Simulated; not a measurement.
Density of states of YTe (Fm-3m, a = 6.168 Å, b = 6.168 Å, c = 6.168 Å, α = 90.00°, β = 90.00°, γ = 90.00°), in states per eV and primitive cell, averaged over bins of 0.5 eV. Computed with an electronic-structure code, DFT PBE, scalar-relativistic, plane waves, PAW.

Plane waves to 420 eV, a k mesh through Γ of 12×12×12 on the computed 2-atom cell and Gaussian smearing (0.10 eV); no spin polarisation.

The cell is relaxed at this level. The states (both spins) are summed by tetrahedra on a 18×18×18 mesh at the self-consistent density. Energies are bin centres; the table starts no lower than −8 eV and ends at 6 eV, or lower where the solved bands end.

It is a metal at this level.

```tsv
E − E_F (eV)	total	Y 4d	Te 5p	Y 5s	Te 5s
-6.00	0.51	0.10	0.31	0.09	0.00
-5.50	1.77	0.30	1.16	0.26	0.02
-5.00	1.35	0.18	1.01	0.11	0.02
-4.50	1.75	0.35	1.30	0.04	0.01
-4.00	4.08	1.12	2.87	0.03	0.01
-3.50	1.90	0.39	1.47	0.01	0.01
-3.00	0.52	0.10	0.41	0.00	0.00
-2.50	0.12	0.01	0.10	0.00	0.00
-2.00	0.00	0.00	0.00	0.00	0.00
-1.50	0.20	0.17	0.01	0.00	0.00
-1.00	0.44	0.38	0.04	0.00	0.00
-0.50	0.77	0.64	0.07	0.01	0.00
0.00	1.22	1.01	0.09	0.04	0.01
0.50	1.71	1.41	0.10	0.07	0.02
1.00	2.40	1.95	0.11	0.11	0.05
1.50	4.03	3.10	0.19	0.41	0.09
2.00	3.27	2.42	0.22	0.38	0.08
2.50	3.52	2.44	0.37	0.17	0.13
3.00	2.36	1.04	0.31	0.15	0.17
3.50	1.05	0.32	0.16	0.16	0.06
4.00	1.34	0.28	0.19	0.19	0.03
4.50	1.39	0.28	0.19	0.12	0.01
```

The columns after the total are the main Löwdin projections on the occupied valence shells of the potentials; 1 other is left out. The rest of the total lies in those, in shells that are empty in the free atom, which aren't projected, and between the atoms.

Spin-orbit coupling is left out, which matters for the bands of heavy elements.

Cost: 1 run of about 0.35 core-minutes, on Arm Neoverse V1 (shared hosts).